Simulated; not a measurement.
# Tl2S: one contact scaled

The task here is to estimate one member of a computed series from the others.

A COD entry behind a cell of this session may itself be a prediction, so a difference from it is no test against experiment.

Method: DFT PBE, with the methods named in each step.

2 further runs of the same task are left out: 2 that didn't finish.

### Starting point

Symmetry: P-3m1, No. 164, trigonal system. Conventional cell: a = 4.050 Å, b = 4.050 Å, c = 6.063 Å, α = 90.00°, β = 90.00°, γ = 120.00°. Around Tl (site symmetry 3m) lie 3 S at 2.87 Å. S (site symmetry -3m) is surrounded by 6 Tl at 2.87 Å.

Coordinates:

```
Tl S
1.0
     4.05000    0.00000    0.00000
    -2.02500    3.50740    0.00000
     0.00000    0.00000    6.06333
Tl S
2 1
Direct
  0.33333 0.66667 0.72580
  0.66667 0.33333 0.27420
  0.00000 0.00000 0.00000
```

Atoms are numbered in the order of the input: Tl1, Tl2, S3.

The first run:

Contents of input.yaml:

```yaml
crystal:
  lattice:
    - [4.05, 0.0, 0.0]
    - [-2.025, 3.5074028853, 0.0]
    - [0.0, 0.0, 6.0633333333]
  atoms:
    - { symbol: Tl, position: [0.3333333333, 0.6666666667, 0.7258] }
    - { symbol: Tl, position: [0.6666666667, 0.3333333333, 0.2742] }
    - { symbol: S, position: [0.0, 0.0, 0.0] }
kpoints:
  mp_grid: { grid: [7, 7, 4] }
scf:
  occupations: { method: fermi_dirac, width: 0.03 }
hamiltonian:
  xc: pbe
  pseudopotentials: { kind: all_electron, lapw: { basis_error: 0.001 } }
output:
  forces: true
  stress: true
  eigenvalues: true
  populations: true
```

On the command line:

```bash
$ dft run input.yaml --threads 1 --pin off --max-ram 3072MiB --backend cpu --events-out ev --progress --plain --runs-dir out
```

Steps of the session up to this table: The bond as given, LAPW; Shortest bond scaled by 1, crystal datasets; Shortest bond scaled by 0.94, LAPW; Shortest bond scaled by 0.7, LAPW; Shortest bond scaled by 0.64, LAPW; Shortest bond scaled by 0.58, LAPW.

One of the session's tables, all rows but one given; the rest of the session is left out.

| method | length (Å) | F from the given length (eV/cell) | force along the bond (eV/Å) | pressure (GPa) | largest force (eV/Å) |
| --- | --- | --- | --- | --- | --- |
| LAPW | 1.664 | 11.503 | 44.415 | 49.36 | 44.660 |
| LAPW | 1.836 | 5.867 | 23.300 | 29.87 | 23.521 |
| LAPW | 2.008 | 2.915 | 12.171 | 18.37 | 12.361 |
| LAPW | 2.697 | 0.047 | 0.541 | 4.24 | 0.641 |
| LAPW | 2.869 | 0.000 | 0.052 | 3.49 | 0.179 |
| PAW | 1.664 | 11.572 | 44.804 | 49.76 | 45.047 |
| PAW | 1.836 | 5.890 | 23.461 | 30.05 | 23.681 |
| PAW | 2.008 | ? | ? | ? | ? |
| PAW | 2.697 | 0.047 | 0.540 | 4.23 | 0.640 |
| PAW | 2.869 | 0.000 | 0.052 | 3.49 | 0.178 |
| PAW (level accurate) | 1.664 | – | 44.653 | 49.62 | 44.898 |
| crystal datasets | 2.869 | – | 0.052 | 3.49 | 0.179 |

**Question.** Estimate the row for PAW, 2.008.

As computed: F from the given length (eV/cell): 2.921; force along the bond (eV/Å): 12.231; pressure (GPa): 18.44; largest force (eV/Å): 12.421.

To keep in mind: Warnings in the runs' records: gradients without spin orbit, crystal datasets made, written density without core change.

Timing: 12 timed runs behind this (inputs of 3 atoms) needed 3.4 s to 8.8 min of wall time each (median 15 s), on one thread of Intel Xeon Platinum 8488C (Sapphire Rapids). The hosts were shared, so the times are rough. The program was a development build.
